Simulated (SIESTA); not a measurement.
## TiPd under changes of volume

One of the cells (15.313 Å³/atom); the others are scaled copies at fixed shape and fractional positions:

```
CELL_PARAMETERS angstrom
2.81471 0.00000 0.00000
0.00000 2.81471 0.00000
0.00000 0.00000 3.86576
ATOMIC_POSITIONS crystal
Pd 0.50000 0.50000 0.50000
Ti 0.00000 0.00000 0.00000
```

The cell comes from a database or a generator and needn't be the stable form of this composition.

| Quantity | Value |
| --- | --- |
| Program | SIESTA 5.4.2 |
| Functional | PBEsol |
| Potentials or basis | PseudoDojo 0.4 standard (PBEsol files) |
| Basis | DZP (energy shift 0.003 Ry; two zetas on semicore shells) |
| Grid cutoff | 800 Ry |
| Energy shift | 0.003 Ry |
| k mesh | 9 × 9 × 7 |
| Occupations | fermi-dirac, width 0.05 eV |
| Spin | no spin polarisation |

```csv
volume (Å³/atom),energy over the lowest point (meV/atom),pressure (GPa)
14.395,12.92,7.6
14.701,2.63,3.4
15.007,0.00,-0.4
15.313,4.24,-3.8
15.620,14.40,-6.7
15.926,29.89,-9.3
16.232,?,?
```

**Question.** What does the run at 16.232 Å³/atom give?

**Answer.** Energy over the lowest point 50.11 meV/atom; pressure -11.7 GPa.

Worked out: A Birch-Murnaghan fit of order 3 (a polynomial in V^(-2/3)) to the other rows has its minimum at 14.97 Å³/atom with B0 = V·E''(V) = 177 GPa and B' = 5.1 at fixed shape and positions, which overstates the stiffness. It gives 49.99 meV/atom at 16.232 Å³/atom, against the run's 50.11, and -dE/dV = -11.6 GPa, against -11.7.

Energies are extrapolated to zero smearing.

Caveats: the basis of atomic orbitals isn't converged, which shifts pressures, moduli and gaps.

Timing: 7 timed runs behind this (PBEsol single point; inputs of 2 atoms) needed 86 to 99 s of wall time each (median 91 s), on one thread of Arm Neoverse V1. Launch command of the longest: `siesta TiPd.fdf > TiPd.out 2>&1`. The hosts were shared with other jobs.
